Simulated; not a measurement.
# SnTe: the effect of functional

Crystal: SnTe.

```
Te Sn
1.0
     0.00000    3.58691    3.58691
     3.58691    0.00000    3.58691
     3.58691    3.58691    0.00000
Te Sn
1 1
Direct
  0.25000 0.25000 0.25000
  0.00000 0.00000 0.00000
```

Measurements of this composition are mostly on another form, of space group No. 225.

The cell isn't the ideal one: volume scaled by 0.98.

Alike in all runs:

* Program: an electronic-structure code
* Task: single point
* Potentials or basis: all-electron LAPW, scalar-relativistic
* Basis error allowed: 0.001 eV/atom
* k mesh: 7 × 7 × 7
* Occupations: fermi-dirac, width 0.05 eV
* Spin: no spin polarisation

Problem. One run gave: gap on the mesh 0.24 eV; pressure -0.9 GPa. Which functional did it use?
A. PBEsol
B. LDA
C. r2SCAN

Solution. A.

```tsv
functional	cutoff	gap on the mesh (eV)	pressure (GPa)
LDA	193 eV (chosen from the basis error)	0.22	-1.8
PBEsol	193 eV (chosen from the basis error)	0.24	-0.9
r2SCAN	192 eV (chosen from the basis error)	0.35	-0.1
```

Caveats: spin-orbit coupling is left out, which moves the levels of the heavy elements; an odd mesh through Γ misses points on the zone boundary, where band edges often lie.

Wall times with 2 atoms in the input: PBEsol single point, 11 s; LDA single point, 11 s; r2SCAN single point, 15 s. They ran on one thread of Intel Xeon Platinum 8375C (Ice Lake). Each time covers all that its run computed. The hosts were shared with other jobs. The program was a development build.
